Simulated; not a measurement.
The system is Au.

```
Au
1.0
     2.81549    0.00000    0.00000
    -0.01296    2.82018    0.00000
    -1.13789   -1.18541    4.92401
Au
2
Direct
  0.67286 0.66596 0.27405
  0.32714 0.33404 0.72594
```

This isn't the form of Au at room conditions, which is fcc.

Program: an electronic-structure code. Alike in all runs: task band structure; potentials or basis all-electron LAPW, scalar-relativistic; no spin polarisation; cell as given; k mesh 10 × 10 × 6; cutoff (eV) 280; smearing fermi-dirac 0.05 eV; basis error allowed 0.001 eV/atom.

Task: Order these runs on this cell by their pressure, lowest first.
A. level LDA
B. level r2SCAN
C. level PBEsol

Result: A (-11.8 GPa), C (-8.0 GPa), B (-4.1 GPa).

Run times: 3 timed runs behind this (inputs of 2 atoms) took 2.2 to 2.6 min of wall time each, on one thread of Arm Neoverse V2. The hosts were shared, and the program was a development build.
